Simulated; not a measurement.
Born–Oppenheimer molecular dynamics of a 22-atom ZrS cell at 19.30 Å³/atom, computed with an electronic-structure code: Langevin thermostat at 300 K, 60 steps of 3.0 fs, friction 0.015 1/fs. The run is short and the cell small, so it isn't an equilibrium average.

```yaml
crystal:
  lattice:
    - [7.693088, -0.085063, -0.307412]
    - [-0.085063, 7.619731, 0.070399]
    - [-0.307412, 0.070399, 7.255667]
  atoms:
    - { symbol: Zr, position: [0.8993833137, 0.1353150715, 0.7344887437] }
    - { symbol: Zr, position: [0.1798622158, 0.7011067566, 0.3748023482] }
    - { symbol: Zr, position: [0.6020246473, 0.8521851491, 0.5610914787] }
    - { symbol: Zr, position: [0.1705852623, 0.7861070919, 0.8100257988] }
    - { symbol: Zr, position: [0.7194293247, 0.9905789673, 0.0957577462] }
    - { symbol: Zr, position: [0.0596362497, 0.2824720355, 0.3656952462] }
    - { symbol: Zr, position: [0.4967950471, 0.6423282529, 0.0792644626] }
    - { symbol: Zr, position: [0.2052168915, 0.3863978366, 0.9780952096] }
    - { symbol: Zr, position: [0.6889677434, 0.4822398393, 0.4733289771] }
    - { symbol: Zr, position: [0.8776028379, 0.5453136663, 0.0504884546] }
    - { symbol: Zr, position: [0.4542352893, 0.220512278, 0.6780783004] }
    - { symbol: S, position: [0.99166632, 0.4943017692, 0.6543202109] }
    - { symbol: S, position: [0.3642019812, 0.4017483905, 0.2800827533] }
    - { symbol: S, position: [0.3851056944, 0.5633917805, 0.6516631785] }
    - { symbol: S, position: [0.8429942314, 0.7508255021, 0.332891512] }
    - { symbol: S, position: [0.4812542742, 0.9397465378, 0.8592343036] }
    - { symbol: S, position: [0.6824166357, 0.324633607, 0.9298713404] }
    - { symbol: S, position: [0.8366875131, 0.8083003968, 0.8388006406] }
    - { symbol: S, position: [0.0614326751, 0.0883873942, 0.0743979065] }
    - { symbol: S, position: [0.7560620601, 0.1506454416, 0.4241193951] }
    - { symbol: S, position: [0.4203151912, 0.8821605226, 0.2509299002] }
    - { symbol: S, position: [0.1698257277, 0.0149211912, 0.560314775] }
  symmetry: { detect: false }
basis:
  ecutwfc: 420
  xc_grid: 1
kpoints:
  mp_grid: { grid: [1, 1, 1], shift: [0.25, 0.25, 0.25] }
hamiltonian:
  xc: pbe
scf:
  occupations: { method: fermi_dirac, width: 0.05 }
  lower_state_search: "off"
  convergence: { dr2_threshold: 1.0e-05 }
output:
  forces: true
  stress: true
md:
  timestep: 3.0
  n_steps: 60
  ensemble: nvt_langevin
  friction: 0.015
  temperature: 300.0
  initial_velocities: maxwell_boltzmann
  seed: 37720
```

```bash
dft run input.yaml --threads 2 --pin off --max-ram 5120MiB --backend cpu --events-out ev --progress --plain --runs-dir out
```

Theory: DFT PBE, scalar-relativistic, plane waves, PAW.

5 frames, positions in Å (not wrapped into the cell) and forces in eV/Å:

```xyz
22
Lattice="7.693 -0.085 -0.307 -0.085 7.620 0.070 -0.307 0.070 7.256" Properties=species:S:1:pos:R:3:forces:R:3 pbc="T T T" time_fs=0.0 temperature_K=286 free_energy_over_first_frame_eV=0.000
Zr    6.682    1.006    5.062    1.220    1.020    1.450
Zr    1.209    5.353    2.714   -0.290   -1.280   -0.130
Zr    4.386    6.482    3.946   -0.130    0.200   -0.370
Zr    0.996    6.032    5.880   -0.200    0.100    0.480
Zr    5.421    7.493    0.543    1.140    0.930    1.690
Zr    0.322    2.173    2.655    0.060   -0.090    0.770
Zr    3.743    4.858    0.468    0.770   -1.140   -1.570
Zr    1.245    2.996    7.061   -0.960   -0.260   -1.590
Zr    5.114    3.649    3.256   -0.040   -1.020   -0.590
Zr    6.690    4.084    0.135    0.310    0.610    0.520
Zr    3.267    1.689    4.796   -0.100   -0.590   -0.130
S     7.386    3.728    4.477    0.630   -0.620    0.170
S     2.682    3.050    1.949    0.690    0.530    0.820
S     2.714    4.306    4.650    0.810    0.450    0.760
S     6.319    5.673    2.209    0.070    0.200   -0.300
S     3.358    7.180    6.153   -1.300   -0.910   -0.010
S     4.936    2.481    6.560   -1.170   -1.150   -0.180
S     6.110    6.147    5.886    0.760    0.400   -0.680
S     0.442    0.673    0.527   -0.300   -0.200   -0.660
S     5.673    1.113    2.855   -1.610    0.230   -1.090
S     3.081    6.704    1.754   -0.050    2.130    1.150
S     1.133    0.139    4.014   -0.310    0.470   -0.520
22
Lattice="7.693 -0.085 -0.307 -0.085 7.620 0.070 -0.307 0.070 7.256" Properties=species:S:1:pos:R:3:forces:R:3 pbc="T T T" time_fs=45.0 temperature_K=336 free_energy_over_first_frame_eV=-0.710
Zr    6.794    1.110    5.158   -0.640    0.870   -0.590
Zr    1.171    5.371    2.785    0.460   -1.070   -0.450
Zr    4.376    6.409    4.019    0.390    0.280   -0.530
Zr    0.939    6.092    5.939    0.360   -0.370   -0.220
Zr    5.458    7.523    0.608   -0.210    0.330   -0.250
Zr    0.378    2.144    2.645   -0.610    0.280   -0.240
Zr    3.780    4.859    0.485   -0.020    0.260    0.260
Zr    1.189    2.959    6.989    0.510    0.480    0.130
Zr    5.186    3.491    3.202    0.390    1.300   -0.170
Zr    6.658    4.038    0.121   -0.680   -0.130   -0.210
Zr    3.280    1.645    4.772   -0.670   -1.010   -0.490
S     7.565    3.665    4.489   -0.260   -0.190   -0.040
S     2.764    3.094    2.128   -0.830    0.380   -0.940
S     2.861    4.380    4.782    0.310   -0.470    0.260
S     6.313    5.705    2.158   -0.170   -0.500    0.130
S     3.210    6.993    6.169    1.090    1.200    0.980
S     4.641    2.362    6.646    1.030    0.390    0.490
S     6.255    6.206    5.807   -1.650   -0.070    0.270
S     0.427    0.601    0.454    0.280    0.260    0.470
S     5.453    1.126    2.789    0.680   -0.610    0.930
S     3.027    6.964    1.923    0.270   -0.840   -0.220
S     1.048    0.227    3.991   -0.030   -0.770    0.420
22
Lattice="7.693 -0.085 -0.307 -0.085 7.620 0.070 -0.307 0.070 7.256" Properties=species:S:1:pos:R:3:forces:R:3 pbc="T T T" time_fs=90.0 temperature_K=289 free_energy_over_first_frame_eV=-1.166
Zr    6.834    1.330    5.235   -0.440   -1.050   -0.030
Zr    1.186    5.234    2.747    0.030   -0.160   -0.330
Zr    4.335    6.408    3.971    0.190   -0.100   -0.130
Zr    0.904    6.101    5.943    0.210   -0.370    0.720
Zr    5.455    7.636    0.685    0.240   -0.210    0.480
Zr    0.391    2.108    2.601   -0.350   -0.250    0.580
Zr    3.821    4.884    0.506   -0.220    0.050   -0.070
Zr    1.255    2.995    6.959    0.300    0.670   -0.200
Zr    5.205    3.586    3.188   -0.100   -0.940    0.450
Zr    6.576    4.017    0.126    1.050    0.200   -0.320
Zr    3.219    1.470    4.779    0.320    0.410   -0.080
S     7.667    3.589    4.462   -0.220    1.090   -0.280
S     2.681    3.127    2.019    0.100    0.180    0.320
S     3.105    4.268    4.955   -0.400   -0.650   -0.130
S     6.234    5.579    2.108    0.350    0.850    0.190
S     3.272    7.065    6.287   -0.330    0.030   -0.330
S     4.704    2.373    6.786   -0.400   -0.540   -0.660
S     6.094    6.260    5.884    0.430   -0.040    0.000
S     0.501    0.607    0.480   -0.050   -0.060   -0.020
S     5.446    1.059    3.086    0.090    0.590   -0.220
S     3.131    6.991    1.825   -0.770   -0.490    0.740
S     0.982    0.073    4.042   -0.050    0.810   -0.690
22
Lattice="7.693 -0.085 -0.307 -0.085 7.620 0.070 -0.307 0.070 7.256" Properties=species:S:1:pos:R:3:forces:R:3 pbc="T T T" time_fs=135.0 temperature_K=322 free_energy_over_first_frame_eV=-1.219
Zr    6.813    1.391    5.306    0.500   -0.920   -0.350
Zr    1.173    5.154    2.623   -0.320    0.050    0.270
Zr    4.327    6.330    3.941    0.040   -0.150    0.590
Zr    0.951    6.105    6.003    0.020   -0.230   -0.040
Zr    5.487    7.741    0.778    0.060   -0.320   -0.060
Zr    0.372    2.065    2.673    0.120    0.360   -0.080
Zr    3.837    4.944    0.614    0.480    0.260   -0.200
Zr    1.314    3.046    6.941    0.020    0.100   -0.230
Zr    5.283    3.590    3.225   -0.100   -0.010   -0.010
Zr    6.694    4.054    0.160   -0.300   -0.140   -0.130
Zr    3.142    1.434    4.785    0.520    0.170   -0.140
S     7.673    3.803    4.379   -0.620   -0.520    0.240
S     2.713    3.150    1.979   -0.270   -0.450    0.600
S     3.069    4.057    5.029    0.060    0.590   -0.230
S     6.247    5.724    2.150   -0.130   -0.280   -0.140
S     3.281    7.030    6.284    0.280    0.150    0.190
S     4.801    2.363    6.696   -0.310    0.000   -0.060
S     6.176    6.199    5.915   -0.650    0.710   -0.160
S     0.536    0.534    0.465   -0.100    0.840    0.310
S     5.376    1.130    3.205   -0.200   -0.570   -0.640
S     2.884    6.919    1.980    0.670    0.070   -0.050
S     0.878    0.084    4.033    0.220    0.290    0.300
22
Lattice="7.693 -0.085 -0.307 -0.085 7.620 0.070 -0.307 0.070 7.256" Properties=species:S:1:pos:R:3:forces:R:3 pbc="T T T" time_fs=180.0 temperature_K=248 free_energy_over_first_frame_eV=-1.032
Zr    6.861    1.333    5.266   -0.630    0.140    0.280
Zr    1.054    5.093    2.586    0.630    0.590    0.680
Zr    4.373    6.277    3.952   -0.050    0.240    0.290
Zr    0.991    6.111    6.107   -0.270    0.270   -0.250
Zr    5.576    7.754    0.748   -0.030    0.230    0.020
Zr    0.368    2.193    2.706   -0.380   -0.490    0.540
Zr    3.956    5.067    0.670   -0.290   -0.720   -0.070
Zr    1.397    3.073    6.948   -0.240    0.250    0.260
Zr    5.324    3.568    3.219   -0.500    0.020   -0.520
Zr    6.826    4.032    0.167   -0.970   -0.260   -1.260
Zr    3.088    1.491    4.765    0.450    0.390   -0.580
S     7.478    3.818    4.501    0.580   -0.010    0.190
S     2.670    3.102    2.114    0.730    0.520   -0.380
S     2.975    4.224    5.063    0.280   -0.060    0.120
S     6.272    5.647    2.051   -0.670    0.360    0.320
S     3.377    7.113    6.254   -0.640   -0.190    0.660
S     4.834    2.343    6.606   -0.240    0.360    0.020
S     6.120    6.373    5.874    0.860   -0.200    0.430
S     0.512    0.812    0.535    0.220   -0.520    0.050
S     5.312    1.092    3.082    0.310   -0.340    0.390
S     2.831    6.861    2.070   -0.030    0.090   -0.280
S     0.851    0.232    4.199    0.900   -0.680   -0.900
```

Over the second half the temperature averages 307 K and the pressure (kinetic part included, positive in compression) 0.7 GPa. Mean square displacements at the end: S 0.07 Å², Zr 0.07 Å² (from the start of this run, the atoms' common shift taken off).

One k point is coarse for so small a cell, so forces and above all the pressure are rough.

Time: 2.3 min on 2 threads of Arm Neoverse V2, with other jobs on the host, peak memory 0.63 GiB.